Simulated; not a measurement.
Runs of the program on TlBiS2. The structure is trigonal, space group R-3m (No. 166). Conventional cell: a = 4.104 Å, b = 4.104 Å, c = 21.872 Å, α = 90.00°, β = 90.00°, γ = 120.00°. Bi (site symmetry -3m) is surrounded by 6 S at 2.83 Å. Tl (site symmetry -3m) has 6 S at 3.16 Å as nearest neighbours. S (site symmetry 3m) is surrounded by 3 Bi at 2.83 Å and 3 Tl at 3.16 Å.

| share of exact exchange | gap on the mesh (eV) | pressure (GPa) | largest force (eV/Å) |
| --- | --- | --- | --- |
| 0.05 | 0.43 | 2.0 | (a) |
| 0.15 | 0.60 | (b) | 0.02 |
| 0.2 | 0.69 | (c) | 0.02 |
| 0.1 | 0.51 | 1.7 | 0.06 |

Alike in all rows: task single point; level HSE06 form with a typed share of exact exchange; potentials or basis built-in PAW; no spin polarisation; cell as given; k mesh 4 × 4 × 4; cutoff (eV) 420; smearing fermi-dirac 0.05 eV; the mesh is coarse, so values aren't converged.

Problem. Estimate the missing entries.

Solution. (a) 0.10; (b) 1.5; (c) 1.2.

Caveats: all runs use coarse meshes; spin-orbit coupling is left out, which as a rule narrows the gap of such compounds by several tenths of an eV; the PAW data sets come from PBE, with cores solved anew for the run's functional, which leaves a small shift of forces and pressure; the thresholds are loose for stress.

A k mesh can miss the band edges, and the runs leave out spin-orbit coupling on Bi, Tl.

Cost: 4 timed runs behind this (inputs of 4 atoms) took 55 to 69 s of wall time each, on 2 threads of Intel Xeon Platinum 8259CL (Skylake/Cascade Lake). Launch command: `dft run input.yaml --threads 2 --pin off --max-ram 5632MiB --backend cpu --events-out ev --progress --plain --runs-dir out`. The hosts were shared, so the times are rough. The program was a development build.
